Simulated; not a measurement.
**How fast does Cu move in BP?**

Theory: DFT PBE, scalar-relativistic, plane waves, PAW. Run with 420 eV cutoff, 2×2×2 k-mesh, shifted by half a step, Gaussian smearing of 0.02 eV, no spin polarisation.

Host crystal, relaxed:

```cif
data_structure
_symmetry_space_group_name_H-M 'P 1'
_symmetry_Int_Tables_number 1
_cell_length_a 3.1997
_cell_length_b 3.1997
_cell_length_c 5.3056
_cell_angle_alpha 90.000
_cell_angle_beta 90.000
_cell_angle_gamma 120.000
_cell_volume 47.04
loop_
_atom_site_label
_atom_site_type_symbol
_atom_site_fract_x
_atom_site_fract_y
_atom_site_fract_z
_atom_site_occupancy
B1 B 0.66667 0.33333 0.50038 1
B2 B 0.33333 0.66667 0.00038 1
P1 P 0.66667 0.33333 0.87462 1
P2 P 0.33333 0.66667 0.37462 1
```

In a supercell of 32 host sites, interstitial Cu hops to an equivalent place, moving 2.65 Å. Climbing-image nudged elastic band at fixed cell; the order of the saddle wasn't checked, and the small cell leaves errors of about a tenth of an eV.

A cell with an odd number of electrons and no spin polarisation is a metal by construction and may be lower with spin.

```
image path (Å) E − E(0) (eV)
    0      0.00          0.000
    1      0.48          0.177
    2      0.96          0.586
    3      1.44          0.868
    4      1.89          0.666
    5      2.34          0.217
    6      2.80          0.000
```

What are the barriers forward and back, and what attempt frequency does the shape suggest?

Forward 0.87 eV, back 0.87 eV, the ends being level. For a sinusoidal profile E_b sin²(πx/l), with the Cu atom alone moving, ν = (1/l)√(E_b/2m) = 3.1×10¹² s⁻¹, within an order of magnitude of the customary 10¹³ s⁻¹; a true prefactor needs the vibrations at the minimum and at the saddle.

With ν = 10¹³ s⁻¹, give the forward jump rate along this one path, the wait 1/k for that jump, the diffusivity D ≈ l²k and the distance √(Dt) covered in an hour at 300, 600 and 1000 K, taking the host as solid throughout.

k = ν exp(−E_b/k_BT):
```csv
T (K),k (1/s),wait (s),D (cm²/s),√(Dt) in 1 h (nm)
300,0.027,38,1.9×10⁻¹⁷,2.6
600,5.2×10⁵,1.9×10⁻⁶,3.6×10⁻¹⁰,1.1×10⁴
1000,4.2×10⁸,2.4×10⁻⁹,3.0×10⁻⁷,3.3×10⁵
```

D = l²k holds for six equivalent jumps in three dimensions (z l²k/6) and is a scale otherwise. Long-range transport needs a connected net of such jumps, and traps slow it. D is that of an interstitial already there. An error of 0.1 eV in the barrier changes k by a factor of 48 at 300 K and 3.2 at 1000 K.

Run time: a run of the PBE path search behind this (33 atoms in its input) took 4.9 min on 4 threads of Arm Neoverse V1, with a peak memory of 2 GiB. The command was `dft run input.yaml --threads 4 --pin off --max-ram 10240MiB --backend cpu --events-out ev --progress --plain --runs-dir out`. The machine was shared with other jobs. The program was a development build.
